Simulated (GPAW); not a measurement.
# AlAs (F-43m) in GPAW: further runs, part 2 of 2

GPAW 26.7.0. The steps go on from the part before.

## 3. Equation of state, PBE

Contents of run.py:

```python
from ase.eos import EquationOfState
from ase.io import Trajectory, read
from ase.units import GPa
from gpaw import GPAW

atoms = read('POSCAR')

traj = Trajectory('eos.traj', 'w')
volumes, energies = [], []
for x in [0.94, 0.96, 0.98, 1.0, 1.02, 1.04, 1.06]:
    a = atoms.copy()
    a.set_cell(atoms.cell * x**(1 / 3), scale_atoms=True)
    calc = GPAW(mode='lcao',
                h=0.18,
                basis='dz(dzp)',
                xc='PBE',
                kpts={'size': (8, 8, 8), 'gamma': True},
                occupations={'name': 'fermi-dirac', 'width': 0.05},
                convergence={'density': 1e-05, 'energy': 1e-05},
                maxiter=150,
                txt=f'eos-{x:.2f}.txt')
    a.calc = calc
    energies.append(a.get_potential_energy(force_consistent=True))
    volumes.append(a.get_volume())
    calc.write(f'eos-{x:.2f}.gpw')
    traj.write(a)
    print(f'{x:.2f} {volumes[-1]:10.4f} A^3 {energies[-1]:14.6f} eV', flush=True)

v0, e0, B = EquationOfState(volumes, energies, eos='birchmurnaghan').fit()
print(f'V0 = {v0:.4f} A^3, E0 = {e0:.6f} eV, B0 = {B / GPa:.2f} GPa')
```

Contents of POSCAR:

```
AlAs
1.0
    0.0000000000      2.8304000000      2.8304000000
    2.8304000000      0.0000000000      2.8304000000
    2.8304000000      2.8304000000      0.0000000000
As Al
1 1
Direct
    0.7500000000      0.7500000000      0.7500000000
    0.0000000000      0.0000000000      0.0000000000
```

Potentials or basis: GPAW PAW data sets (gpaw-data 1.2.1), lcao:dz(dzp).

Run with:

```
OMP_NUM_THREADS=1 python run.py
```

The run converged, but some of its settings lie outside the range that counts as converged, so its numbers aren't taken as properties of the crystal.

What came out:

* Equilibrium volume: 23.85 Å³/atom (rough: see the caveat)
* Bulk modulus: 94 GPa (rough)

Caveat: the energies scatter about the fit; the fit is doubtful: noisy points or a state that changes with volume; the real-space grid adds noise to forces; the basis of atomic orbitals isn't converged, which shifts pressures, moduli and gaps.

## 4. Band structure, M06-L, spin-orbit coupling, no magnetisation

Contents of run.py:

```python
import numpy as np
from ase.dft.bandgap import bandgap
from ase.io import read, write
from ase.units import GPa
from gpaw import GPAW, PW
from gpaw.spinorbit import soc_eigenstates

atoms = read('AlAs.xyz')

calc = GPAW(mode=PW(600),
            xc='M06-L',
            kpts={'size': (8, 8, 8), 'gamma': True},
            occupations={'name': 'fermi-dirac', 'width': 0.05},
            nbands=11,
            convergence={'density': 1e-05, 'energy': 1e-05},
            maxiter=150,
            txt='gpaw.txt')
atoms.calc = calc
energy = atoms.get_potential_energy()
forces = atoms.get_forces()
stress = atoms.get_stress()
calc.write('gs.gpw')
write('result.traj', atoms)
print(f'Energy: {energy:.6f} eV')
print('Forces (eV/A):')
print(forces.round(4))
print('Stress (GPa):', (stress / GPa).round(3))
print('Fermi level:', round(calc.get_fermi_level(), 4), 'eV')
print(f'Gap: {bandgap(calc)[0]:.4f} eV, direct: {bandgap(calc, direct=True)[0]:.4f} eV')

path = atoms.cell.bandpath('GXWKGLUWLK,UX', npoints=80, eps=1e-4)
bs_calc = calc.fixed_density(kpts=path, symmetry='off', nbands=21,
                             convergence={'bands': 'CBM+6.0', 'eigenstates': 1e-6}, txt='bands.txt')
bs = bs_calc.band_structure()
bs.write('bs.json')
print(f'Gap on the path: {bandgap(bs_calc)[0]:.4f} eV')

soc = soc_eigenstates(bs_calc, theta=54.7, phi=45, ignore_xc_potential=True)
np.savetxt('soc_bands.dat', soc.eigenvalues(), fmt='%.4f')
mesh = soc_eigenstates('gs.gpw', theta=54.7, phi=45, ignore_xc_potential=True)
np.savetxt('soc_mesh.dat', mesh.eigenvalues(), fmt='%.4f')
print('Fermi level with spin-orbit coupling:', round(mesh.fermi_level, 4), 'eV')
```

Contents of AlAs.xyz:

```xyz
2
Lattice="0.0000000000 2.8304000000 2.8304000000 2.8304000000 0.0000000000 2.8304000000 2.8304000000 2.8304000000 0.0000000000" Properties=species:S:1:pos:R:3 pbc="T T T"
As     4.2456000000      4.2456000000      4.2456000000
Al     0.0000000000      0.0000000000      0.0000000000
```

Potentials or basis: GPAW PAW data sets (gpaw-data 1.2.1), pw.

Run with:

```
OMP_NUM_THREADS=1 python run.py
```

gpaw.txt:

```text
__  _  _
 | _ |_)|_||  |
 |__||  | ||/\| - 26.7.0

Input parameters:
  mode=PW(ecut=600.0),
  convergence={'density': 1e-05, 'energy': 1e-05},
  kpts=MonkhorstPack(size=(8, 8, 8), gamma=True),
  maxiter=150,
  nbands=11,
  occupations=Occupations(name='fermi-dirac', width=0.05),
  xc=XC(name='M06-L')

Diagonalizing LCAO Hamiltonian
Converting LCAO to pw mode

                    As

       Al

Atoms  # Å, Bohr magnetons
|   | symbol |        x |        y |        z |    initial magnetic moments |
|---|--------|----------|----------|----------|-----------------------------|
| 0 |     As | 4.245600 | 4.245600 | 4.245600 | ( 0.0000,  0.0000,  0.0000) |
| 1 |     Al | 0.000000 | 0.000000 | 0.000000 | ( 0.0000,  0.0000,  0.0000) |

Unit cell  # Å
| periodic |        x |        y |        z |  lengths |    angles |
[... 190 lines left out ...]

Energy contributions:
  Kinetic:          16.280061
  Coulomb:         -14.360092
  Zero:              0.289233
  External:          0.000000
  Xc:              -20.890400
  Entropy:          -0.000000
  Spinorbit:         0.000000
  ----------------------------
  Free energy:     -18.681198
  Extrapolated:    -18.681198

dipole moment: (-6.305012, -6.305012, -6.305012)  # |e|*Ang

Fermi level: 5.082
Eigenvalues  # (at kpt = [0.000, 0.000, 0.000])
| band index |      eig [eV] | occ [0-2] |
|------------|---------------|-----------|
|          0 |        -7.936 |     2.000 |
|          1 |         4.336 |     2.000 |
|          2 |         4.336 |     2.000 |
|          3 |         4.336 |     2.000 |
|          4 |         6.661 |     0.000 |
|          5 |         8.793 |     0.000 |
|          6 |         8.793 |     0.000 |
|          7 |         8.793 |     0.000 |
|          8 |        13.172 |     0.000 |
|          9 |        13.691 |     0.000 |
|         10 |        13.691 |     0.000 |

Gap: 1.479 eV
Transition (v -> c):
  (s=0, k=0, n=3, [0.00, 0.00, 0.00]) -> (s=0, k=24, n=4, [0.50, 0.50, 0.00])
Direct/indirect transitions are different
Direct gap: 2.326 eV
Transition at: (s=0, k=0, n=3, [0.00, 0.00, 0.00])

Forces  # eV/Ang
|        x |        y |        z |
|----------|----------|----------|
|  0.00000 | -0.00000 | -0.00000 |  # As   0
| -0.00000 | -0.00000 |  0.00000 |  # Al   1

Stress tensor  # eV/Ang^3
|         x |         y |         z |
|-----------|-----------|-----------|
| -0.009985 | -0.000000 |  0.000000 |
| -0.000000 | -0.009985 |  0.000000 |
|  0.000000 |  0.000000 | -0.009985 |

# Writing to gs.gpw (mode='')
```

stdout:

```text
Energy: -18.681198 eV
Forces (eV/A):
[[ 0. -0. -0.]
 [-0. -0.  0.]]
Stress (GPa): [-1.6 -1.6 -1.6  0.   0.  -0. ]
Fermi level: 5.0821 eV
Gap: 1.4785 eV, direct: 2.3255 eV
Gap on the path: 1.4785 eV
Fermi level with spin-orbit coupling: 5.1183 eV
```

Results:

* Free energy: -18.6812 eV
* Pressure: 1.6 GPa
* Band gap on the k mesh: 1.38 eV, indirect (least direct gap 2.23 eV)
* Band gap along the path: 1.38 eV, indirect (least direct gap 2.23 eV)

Levels at the corners of the path, in eV from the valence-band top:
```
point  band 6  band 7  band 8  band 9  band 10  band 11
    Γ    0.00    0.00    0.00    2.23     2.23     4.34
    X   -2.42   -2.30   -2.30    1.38     1.38     2.32
    W   -3.31   -3.02   -3.02    4.28     4.28     5.86
    K   -3.58   -1.98   -1.98    2.23     2.24     5.02
    Γ    0.00    0.00    0.00    2.23     2.23     4.34
    L   -1.06   -0.89   -0.89    2.25     2.25     4.81
    U   -3.58   -1.98   -1.98    2.23     2.24     5.02
    W   -3.31   -3.02   -3.02    4.28     4.28     5.86
    L   -1.06   -0.89   -0.89    2.25     2.25     4.81
    K   -3.58   -1.98   -1.98    2.23     2.24     5.02
    U   -3.58   -1.98   -1.98    2.23     2.24     5.02
    X   -2.42   -2.30   -2.30    1.38     1.38     2.32
```

Caveat: spin-orbit coupling was added after a scalar SCF, so levels and gaps hold it while energy, forces, pressure and moments don't; this program's spin-orbit splittings come out too wide for heavy elements; the PAW data sets were made with another functional, which shifts forces and pressure a little.
